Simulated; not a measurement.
# Ir2P under pressure: fit and missing row

Ir2P, Fm-3m, a = 5.548 Å. The structure is a COD entry; whether it is the stable form wasn't checked. The program: r2SCAN, PAW, 500 eV, Γ-centred 14×14×14 mesh on 3 atoms, Gaussian smearing 0.10 eV; no spin polarisation. Cell and atoms are relaxed at each pressure, and no other structure is tried, so the rows at high pressure may lie past a change of phase.

| V (Å³/atom) | P (GPa) |
| --- | --- |
| 11.779 | 89.97 |
| 12.583 | 49.99 |
| 13.268 | 25.00 |
| 13.719 | 12.00 |
| 14.045 | 4.04 |
| 14.182 | 0.99 |
| 14.228 | -0.01 |
| ? | -1.01 |

Q: Take V0 = 14.228 Å³/atom, count pressures from its P0 = -0.01 GPa, fit the third-order Birch–Murnaghan form to the other rows, and predict the missing volume.

A: With the Eulerian strain f = ½[(V0/V)^(2/3) − 1] and y = (P − P0)/[3f(1 + 2f)^(5/2)], the form is the line y = B0 + 1.5 B0 (B0′ − 4) f. Rows (f, y): 0.06710, 326.3; 0.04268, 318.2; 0.02384, 311.3; 0.01229, 306.6; 0.00433, 305.1; 0.00108, 307.0. Means f = 0.02522, y = 312.42; Σ(Δf)² = 0.003247, ΣΔfΔy = 1.043; the slope is their ratio. y = 304.3 + 321.1 f GPa, so B0 = 304.3 GPa and B0′ = 4 + 2 × (321.1)/(3 × 304.3) = 4.70. P = -1.01 GPa is met at f = -0.00110 (y = 303.95), so V = V0 (1 + 2f)^(−3/2) = 14.275 Å³/atom. The run gave 14.276 Å³/atom, so the fit is 0.001 Å³/atom too low, within the rms miss on the fitted rows (0.002 Å³/atom).

Spin–orbit coupling is left out, which can shift energies with elements as heavy as these.

Timing: 8 of the runs behind this (inputs of 3 atoms) needed 15 to 42 s of wall time each (median 27 s), on one thread of Arm Neoverse V2 or Intel Xeon Platinum 8488C (Sapphire Rapids). For example: r2SCAN cell relaxation, 42 s. Launch command: `dft run input.yaml --threads 1 --pin off --max-ram 2560MiB --backend cpu --events-out ev --progress --plain --runs-dir out`. The hosts were shared, so the times are rough. The program was a development build.
